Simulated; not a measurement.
## TiRh₃ (Pm-3m) under several functionals

Plane-wave DFT with scalar-relativistic PAW potentials. The same structure was relaxed (cell and atoms, symmetry kept) in separate runs at each level. No spin polarisation.

Task: How do the levels LDA, PBE, PBE+D3(BJ), PBEsol, r2SCAN compare?

Result:
| level | cutoff (eV) | k mesh | V (Å³/atom) | a (Å) | B0 (GPa) |
| --- | --- | --- | --- | --- | --- |
| LDA | 420 | 12×12×12 | 13.401 | 3.771 | – |
| PBEsol | 420 | 12×12×12 | 13.715 | 3.800 | 260 |
| PBE+D3(BJ) | 420 | 12×12×12 | 13.791 | 3.807 | – |
| r2SCAN | 500 | 12×12×12 | 13.942 | 3.821 | 251 |
| PBE | 420 | 12×12×12 | 14.249 | 3.848 | 230 |

The usual order of volumes, LDA < PBEsol < PBE, holds here (13.401, 13.715, 14.249 Å³/atom). As a rule LDA overbinds; PBEsol, built on the gradient expansion of slowly varying densities, lies between LDA and PBE; PBE's stronger gradient term for exchange weakens bonds. Adding D3 to PBE changes the volume by -3.2 %; the term is attractive, so it pulls cells in. In metals the pairwise form ignores screening by the conduction electrons, so it can pull in too far. r2SCAN lies 2.2 % under PBE in volume. B0 goes from 259.6 to 230.3 GPa as the volume grows by 3.9 %; on one curve with B' = 4.8 the volume alone, B ∝ V^(−B'), would give 216.3 GPa, and the rest of the difference is the functional's own stiffness.

Spin polarisation was left out, and a magnetic state may lie lower.

Timing: 23 of the runs behind this (inputs of 4 atoms) needed 3.7 to 87 s of wall time each (median 8 s), on one thread of various Arm Neoverse and Intel Xeon processors (where recorded). Of these: PBE single point (7 runs), 3.7 to 4.5 s each; PBE+D3(BJ) cell relaxation, 26 s; LDA cell relaxation, 31 s; r2SCAN cell relaxation, 87 s. This isn't a like-for-like benchmark. Some hosts were shared, so the times are rough. The program was a development build.
